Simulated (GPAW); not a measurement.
# MoP (P-6m2) in GPAW: notebook

The runs below take MoP through relaxation of cell and atoms, with revPBE+D3, PBEint.

Everything below comes from runs of GPAW 26.7.0. Logs are shortened: lines on timing, memory, paths and dates and some standing lists are left out, and cuts for length are marked. The log counts tension as positive stress, the text compression.

### Step 1. The structure

Symmetry: P-6m2, No. 187, hexagonal system. The conventional cell has a = 3.223 Å, b = 3.223 Å, c = 3.191 Å, α = 90.00°, β = 90.00°, γ = 120.00°. Mo (site symmetry -6m2) is surrounded by 6 P at 2.45 Å. Around P (site symmetry -6m2) lie 6 Mo at 2.45 Å.

### Step 2. Relaxation of cell and atoms, revPBE+D3, target pressure 10 GPa, at which the enthalpy is minimised

run.py reads:

```python
from ase import Atoms
from ase.calculators.mixing import SumCalculator
from ase.filters import FrechetCellFilter
from ase.io import write
from ase.optimize import LBFGS
from ase.units import GPa
from dftd3.ase import DFTD3
from gpaw import GPAW, PW

atoms = Atoms(['Mo', 'P'],
              cell=[[3.223, 0.0, 0.0],
                    [-1.6115, 2.7911998764, 0.0],
                    [0.0, 0.0, 3.191]],
              scaled_positions=[[0.0, 0.0, 0.0],
                                [0.3333333333, 0.6666666667, 0.5]],
              pbc=True)

calc = GPAW(mode=PW(600),
            xc='revPBE',
            kpts={'size': (7, 7, 6), 'gamma': True},
            occupations={'name': 'fermi-dirac', 'width': 0.05},
            nbands=20,
            convergence={'density': 1e-05, 'energy': 1e-05},
            maxiter=150,
            txt='gpaw.txt')
atoms.calc = SumCalculator([calc, DFTD3(method='revpbe', damping='d3zero')])
opt = LBFGS(FrechetCellFilter(atoms, scalar_pressure=10 * GPa), trajectory='relax.traj', logfile='-')
done = opt.run(fmax=0.02, steps=100)
calc.write('gs.gpw')
write('result.traj', atoms)
print('Converged:', done)
print('Cell:', atoms.cell.cellpar().round(4))
print('Volume:', round(atoms.get_volume(), 4))
print(atoms.get_scaled_positions().round(5))
```

Potentials or basis: the program's PAW data sets (release 1.2.1) made for this functional, pw.

Command:

```bash
$ OMP_NUM_THREADS=1 python run.py
```

gpaw.txt:

```text
__  _  _
 | _ |_)|_||  |
 |__||  | ||/\| - 26.7.0

Input parameters:
  mode=PW(ecut=600.0),
  convergence={'density': 1e-05, 'energy': 1e-05},
  kpts=MonkhorstPack(size=(7, 7, 6), gamma=True),
  maxiter=150,
  nbands=20,
  occupations=Occupations(name='fermi-dirac', width=0.05),
  xc=XC(name='revPBE')

Diagonalizing LCAO Hamiltonian
Converting LCAO to pw mode

         P

       Mo

Atoms  # Å, Bohr magnetons
|   | symbol |         x |        y |        z |    initial magnetic moments |
|---|--------|-----------|----------|----------|-----------------------------|
| 0 |     Mo |  0.000000 | 0.000000 | 0.000000 | ( 0.0000,  0.0000,  0.0000) |
| 1 |      P | -0.000000 | 1.860800 | 1.595500 | ( 0.0000,  0.0000,  0.0000) |

Unit cell  # Å
| periodic |         x |        y |        z |  lengths |     angles |
|----------|-----------|----------|----------|----------|------------|
|      yes |  3.223000 | 0.000000 | 0.000000 | 3.223000 |  90.000000 |
|      yes | -1.611500 | 2.791200 | 0.000000 | 3.223000 |  90.000000 |
|      yes |  0.000000 | 0.000000 | 3.191000 | 3.191000 | 120.000000 |

Number of symmetries: 12
Symmetry operations  # r_c * U_cc + t_c -> r_c
|    | kind |            matrix            |
|----|------|------------------------------|
|  0 |  σ   |  1, 1, 0,  0,-1, 0,  0, 0, 1 |
|  1 |  C2  |  1, 1, 0,  0,-1, 0,  0, 0,-1 |
|  2 |  E   |  1, 0, 0,  0, 1, 0,  0, 0, 1 |
|  3 |  σ   |  1, 0, 0,  0, 1, 0,  0, 0,-1 |
|  4 |  C3  |  0, 1, 0, -1,-1, 0,  0, 0, 1 |
|  5 |  S3  |  0, 1, 0, -1,-1, 0,  0, 0,-1 |
|  6 |  σ   |  0,-1, 0, -1, 0, 0,  0, 0, 1 |
|  7 |  C2  |  0,-1, 0, -1, 0, 0,  0, 0,-1 |
|  8 |  σ   | -1, 0, 0,  1, 1, 0,  0, 0, 1 |
[... 193 lines left out ...]
Stress tensor  # eV/Ang^3
|         x |         y |         z |
|-----------|-----------|-----------|
| -0.035250 | -0.000000 |  0.000000 |
| -0.000000 | -0.035250 |  0.000000 |
|  0.000000 |  0.000000 | -0.028994 |

Forces  # eV/Ang
|       x |       y |       z |
|---------|---------|---------|
| 0.00000 | 0.00000 | 0.00000 |  # Mo   0
| 0.00000 | 0.00000 | 0.00000 |  # P    1

Interpolating wave functions to new cell

         P

       Mo

Atoms  # Å, Bohr magnetons
|   | symbol |         x |        y |         z |    initial magnetic moments |
|---|--------|-----------|----------|-----------|-----------------------------|
| 0 |     Mo | -0.000000 | 0.000000 | -0.000000 | ( 0.0000,  0.0000,  0.0000) |
| 1 |      P | -0.000000 | 1.845970 |  1.579219 | ( 0.0000,  0.0000,  0.0000) |

Unit cell  # Å
| periodic |         x |        y |        z |  lengths |     angles |
|----------|-----------|----------|----------|----------|------------|
|      yes |  3.197314 | 0.000000 | 0.000000 | 3.197314 |  90.000000 |
|      yes | -1.598657 | 2.768955 | 0.000000 | 3.197314 |  90.000000 |
|      yes |  0.000000 | 0.000000 | 3.158438 | 3.158438 | 120.000000 |

Number of symmetries: 12
Symmetry operations  # r_c * U_cc + t_c -> r_c
|    | kind |            matrix            |
|----|------|------------------------------|
|  0 |  σ   |  1, 1, 0,  0,-1, 0,  0, 0, 1 |
|  1 |  C2  |  1, 1, 0,  0,-1, 0,  0, 0,-1 |
|  2 |  E   |  1, 0, 0,  0, 1, 0,  0, 0, 1 |
|  3 |  σ   |  1, 0, 0,  0, 1, 0,  0, 0,-1 |
|  4 |  C3  |  0, 1, 0, -1,-1, 0,  0, 0, 1 |
|  5 |  S3  |  0, 1, 0, -1,-1, 0,  0, 0,-1 |
|  6 |  σ   |  0,-1, 0, -1, 0, 0,  0, 0, 1 |
|  7 |  C2  |  0,-1, 0, -1, 0, 0,  0, 0,-1 |
|  8 |  σ   | -1, 0, 0,  1, 1, 0,  0, 0, 1 |
[... 192 lines left out ...]
Stress tensor  # eV/Ang^3
|         x |         y |         z |
|-----------|-----------|-----------|
| -0.072507 |  0.000000 |  0.000000 |
|  0.000000 | -0.072507 |  0.000000 |
|  0.000000 |  0.000000 | -0.080584 |

Forces  # eV/Ang
|        x |        y |       z |
|----------|----------|---------|
| -0.00000 | -0.00000 | 0.00000 |  # Mo   0
|  0.00000 | -0.00000 | 0.00000 |  # P    1

Interpolating wave functions to new cell

         P

       Mo

Atoms  # Å, Bohr magnetons
|   | symbol |         x |        y |         z |    initial magnetic moments |
|---|--------|-----------|----------|-----------|-----------------------------|
| 0 |     Mo | -0.000000 | 0.000000 | -0.000000 | ( 0.0000,  0.0000,  0.0000) |
| 1 |      P | -0.000000 | 1.829056 |  1.561865 | ( 0.0000,  0.0000,  0.0000) |

Unit cell  # Å
| periodic |         x |         y |         z |  lengths |     angles |
|----------|-----------|-----------|-----------|----------|------------|
|      yes |  3.168018 |  0.000000 |  0.000000 | 3.168018 |  90.000000 |
|      yes | -1.584009 |  2.743584 | -0.000000 | 3.168018 |  90.000000 |
|      yes |  0.000000 | -0.000000 |  3.123730 | 3.123730 | 120.000000 |

Number of symmetries: 12
Symmetry operations  # r_c * U_cc + t_c -> r_c
|    | kind |            matrix            |
|----|------|------------------------------|
|  0 |  σ   |  1, 1, 0,  0,-1, 0,  0, 0, 1 |
|  1 |  C2  |  1, 1, 0,  0,-1, 0,  0, 0,-1 |
|  2 |  E   |  1, 0, 0,  0, 1, 0,  0, 0, 1 |
|  3 |  σ   |  1, 0, 0,  0, 1, 0,  0, 0,-1 |
|  4 |  C3  |  0, 1, 0, -1,-1, 0,  0, 0, 1 |
|  5 |  S3  |  0, 1, 0, -1,-1, 0,  0, 0,-1 |
|  6 |  σ   |  0,-1, 0, -1, 0, 0,  0, 0, 1 |
|  7 |  C2  |  0,-1, 0, -1, 0, 0,  0, 0,-1 |
|  8 |  σ   | -1, 0, 0,  1, 1, 0,  0, 0, 1 |
[... 192 lines left out ...]
Stress tensor  # eV/Ang^3
|         x |         y |         z |
|-----------|-----------|-----------|
| -0.119782 |  0.000000 |  0.000000 |
|  0.000000 | -0.119782 |  0.000000 |
|  0.000000 |  0.000000 | -0.144473 |

Forces  # eV/Ang
|       x |        y |       z |
|---------|----------|---------|
| 0.00000 | -0.00000 | 0.00000 |  # Mo   0
| 0.00000 | -0.00000 | 0.00000 |  # P    1

Interpolating wave functions to new cell

         P

       Mo

Atoms  # Å, Bohr magnetons
|   | symbol |         x |        y |         z |    initial magnetic moments |
|---|--------|-----------|----------|-----------|-----------------------------|
| 0 |     Mo | -0.000000 | 0.000000 | -0.000000 | ( 0.0000,  0.0000,  0.0000) |
| 1 |      P | -0.000000 | 1.829705 |  1.563492 | ( 0.0000,  0.0000,  0.0000) |

Unit cell  # Å
| periodic |         x |         y |         z |  lengths |     angles |
|----------|-----------|-----------|-----------|----------|------------|
|      yes |  3.169142 |  0.000000 |  0.000000 | 3.169142 |  90.000000 |
|      yes | -1.584571 |  2.744558 | -0.000000 | 3.169142 |  90.000000 |
|      yes |  0.000000 | -0.000000 |  3.126984 | 3.126984 | 120.000000 |

Number of symmetries: 12
Symmetry operations  # r_c * U_cc + t_c -> r_c
|    | kind |            matrix            |
|----|------|------------------------------|
|  0 |  σ   |  1, 1, 0,  0,-1, 0,  0, 0, 1 |
|  1 |  C2  |  1, 1, 0,  0,-1, 0,  0, 0,-1 |
|  2 |  E   |  1, 0, 0,  0, 1, 0,  0, 0, 1 |
|  3 |  σ   |  1, 0, 0,  0, 1, 0,  0, 0,-1 |
|  4 |  C3  |  0, 1, 0, -1,-1, 0,  0, 0, 1 |
|  5 |  S3  |  0, 1, 0, -1,-1, 0,  0, 0,-1 |
|  6 |  σ   |  0,-1, 0, -1, 0, 0,  0, 0, 1 |
|  7 |  C2  |  0,-1, 0, -1, 0, 0,  0, 0,-1 |
|  8 |  σ   | -1, 0, 0,  1, 1, 0,  0, 0, 1 |
[... 190 lines left out ...]
Stress tensor  # eV/Ang^3
|         x |         y |         z |
|-----------|-----------|-----------|
| -0.117031 |  0.000000 |  0.000000 |
|  0.000000 | -0.117031 |  0.000000 |
|  0.000000 |  0.000000 | -0.139521 |

Forces  # eV/Ang
|        x |        y |       z |
|----------|----------|---------|
| -0.00000 | -0.00000 | 0.00000 |  # Mo   0
| -0.00000 | -0.00000 | 0.00000 |  # P    1

Interpolating wave functions to new cell

         P

       Mo

Atoms  # Å, Bohr magnetons
|   | symbol |         x |        y |         z |    initial magnetic moments |
|---|--------|-----------|----------|-----------|-----------------------------|
| 0 |     Mo | -0.000000 | 0.000000 | -0.000000 | ( 0.0000,  0.0000,  0.0000) |
| 1 |      P | -0.000000 | 1.829378 |  1.564363 | ( 0.0000,  0.0000,  0.0000) |

Unit cell  # Å
| periodic |         x |         y |         z |  lengths |     angles |
|----------|-----------|-----------|-----------|----------|------------|
|      yes |  3.168575 |  0.000000 |  0.000000 | 3.168575 |  90.000000 |
|      yes | -1.584288 |  2.744067 | -0.000000 | 3.168575 |  90.000000 |
|      yes |  0.000000 | -0.000000 |  3.128726 | 3.128726 | 120.000000 |

Number of symmetries: 12
Symmetry operations  # r_c * U_cc + t_c -> r_c
|    | kind |            matrix            |
|----|------|------------------------------|
|  0 |  σ   |  1, 1, 0,  0,-1, 0,  0, 0, 1 |
|  1 |  C2  |  1, 1, 0,  0,-1, 0,  0, 0,-1 |
|  2 |  E   |  1, 0, 0,  0, 1, 0,  0, 0, 1 |
|  3 |  σ   |  1, 0, 0,  0, 1, 0,  0, 0,-1 |
|  4 |  C3  |  0, 1, 0, -1,-1, 0,  0, 0, 1 |
|  5 |  S3  |  0, 1, 0, -1,-1, 0,  0, 0,-1 |
|  6 |  σ   |  0,-1, 0, -1, 0, 0,  0, 0, 1 |
|  7 |  C2  |  0,-1, 0, -1, 0, 0,  0, 0,-1 |
|  8 |  σ   | -1, 0, 0,  1, 1, 0,  0, 0, 1 |
[... 190 lines left out ...]
Stress tensor  # eV/Ang^3
|         x |         y |         z |
|-----------|-----------|-----------|
| -0.116962 |  0.000000 |  0.000000 |
|  0.000000 | -0.116962 |  0.000000 |
|  0.000000 |  0.000000 | -0.137880 |

Forces  # eV/Ang
|       x |        y |       z |
|---------|----------|---------|
| 0.00000 | -0.00000 | 0.00000 |  # Mo   0
| 0.00000 |  0.00000 | 0.00000 |  # P    1

Interpolating wave functions to new cell

         P

       Mo

Atoms  # Å, Bohr magnetons
|   | symbol |         x |        y |         z |    initial magnetic moments |
|---|--------|-----------|----------|-----------|-----------------------------|
| 0 |     Mo | -0.000000 | 0.000000 | -0.000000 | ( 0.0000,  0.0000,  0.0000) |
| 1 |      P | -0.000000 | 1.828137 |  1.565900 | ( 0.0000,  0.0000,  0.0000) |

Unit cell  # Å
| periodic |         x |         y |         z |  lengths |     angles |
|----------|-----------|-----------|-----------|----------|------------|
|      yes |  3.166427 |  0.000000 |  0.000000 | 3.166427 |  90.000000 |
|      yes | -1.583213 |  2.742206 | -0.000000 | 3.166427 |  90.000000 |
|      yes |  0.000000 | -0.000000 |  3.131800 | 3.131800 | 120.000000 |

Number of symmetries: 12
Symmetry operations  # r_c * U_cc + t_c -> r_c
|    | kind |            matrix            |
|----|------|------------------------------|
|  0 |  σ   |  1, 1, 0,  0,-1, 0,  0, 0, 1 |
|  1 |  C2  |  1, 1, 0,  0,-1, 0,  0, 0,-1 |
|  2 |  E   |  1, 0, 0,  0, 1, 0,  0, 0, 1 |
|  3 |  σ   |  1, 0, 0,  0, 1, 0,  0, 0,-1 |
|  4 |  C3  |  0, 1, 0, -1,-1, 0,  0, 0, 1 |
|  5 |  S3  |  0, 1, 0, -1,-1, 0,  0, 0,-1 |
|  6 |  σ   |  0,-1, 0, -1, 0, 0,  0, 0, 1 |
|  7 |  C2  |  0,-1, 0, -1, 0, 0,  0, 0,-1 |
|  8 |  σ   | -1, 0, 0,  1, 1, 0,  0, 0, 1 |
[... 190 lines left out ...]
Stress tensor  # eV/Ang^3
|         x |         y |         z |
|-----------|-----------|-----------|
| -0.118228 |  0.000000 |  0.000000 |
|  0.000000 | -0.118228 |  0.000000 |
|  0.000000 |  0.000000 | -0.135977 |

Forces  # eV/Ang
|        x |       y |       z |
|----------|---------|---------|
| -0.00000 | 0.00000 | 0.00000 |  # Mo   0
| -0.00000 | 0.00000 | 0.00000 |  # P    1

# Writing to gs.gpw (mode='')
```

It took 57 s on 1 thread of Arm Neoverse V1, shared host; peak memory 0.21 GiB.

What came out:

```
Free energy                                            : -18.5062 eV
Relaxed volume                                         : 13.60 Å³/atom
Relaxed cell                                           : a = 3.166 Å, b = 3.166 Å, c = 3.132 Å, α = 90.00°, β = 90.00°, γ = 120.00°
Space group after relaxing (to 0.05 Å)                 : P-6m2 (No. 187)
Energy change on relaxing (the enthalpy is what falls) : +13.1 meV/atom
Ionic steps                                            : 6
Pressure after relaxing                                : 9.9 GPa
Band gap on the k mesh                                 : none (metal or under the smearing width)
Dispersion energy per atom                             : -0.729 eV
```

Step by step:
| step | energy change (eV) | largest force (eV/Å) | pressure (GPa) | volume (Å³) |
| --- | --- | --- | --- | --- |
| 1 | 0.0000 | 0.0000 | -3.68 | 28.71 |
| 2 | -0.0034 | 0.0000 | 2.56 | 27.96 |
| 3 | 0.0292 | 0.0000 | 10.48 | 27.15 |
| 4 | 0.0261 | 0.0000 | 9.95 | 27.20 |
| 5 | 0.0257 | 0.0000 | 9.86 | 27.20 |
| 6 | 0.0263 | 0.0000 | 9.89 | 27.19 |

Final structure:
```
Mo P
1.0
     3.16643    0.00000    0.00000
    -1.58321    2.74221    0.00000
     0.00000    0.00000    3.13180
Mo P
1 1
Direct
  0.00000 0.00000 0.00000
  0.33333 0.66667 0.50000
```

Caveat: the real-space grid changes only in steps as the cell moves; pairwise dispersion overbinds metals, which lowers pressure and volume.

(Continued in part 2 of 2.)
